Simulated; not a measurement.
## MnO: the effect of functional

Crystal: MnO.

```xyz
2
Lattice="0.0000 2.2090 2.2090 2.2090 0.0000 2.2090 2.2090 2.2090 0.0000" Properties=species:S:1:pos:R:3 pbc="T T T"
Mn    0.0000    0.0000    0.0000
O     2.2090    2.2090    2.2090
```

The cell is a database's computed one.

The cell isn't the ideal one: volume scaled by 0.98.

Alike in all runs:

| Property | Result |
| --- | --- |
| Program | unnamed code |
| Task | single point |
| Potentials or basis | all-electron LAPW, scalar-relativistic |
| Basis error allowed | 0.001 eV/atom |
| k mesh | 10 × 10 × 10 |
| Occupations | fermi-dirac, width 0.05 eV |
| Spin | collinear spin, ferromagnetic start |
| Starting moments | [4.0, 0.0] μB |

```csv
functional,cutoff,pressure (GPa),moment (μB)
LDA,328 eV (chosen from the basis error),?,?
PBEsol,329 eV (chosen from the basis error),-5.8,4.68
r2SCAN,329 eV (chosen from the basis error),3.5,4.99
```

What does the run with functional LDA give?

Pressure -15.2 GPa; moment 4.53 μB.

Caveats: a cell with one magnetic atom can't hold antiferromagnetic order, which such compounds often take.

Wall-clock times with 2 atoms in the input: LDA single point, 8 s; PBEsol single point, 8.5 s; r2SCAN single point, 16 s. They ran on 2 threads of Intel Xeon at 2.6 GHz (Ice Lake). The times give a sense of scale, and aren't a controlled comparison. The hosts were shared, so the times are rough. The program was a development build.
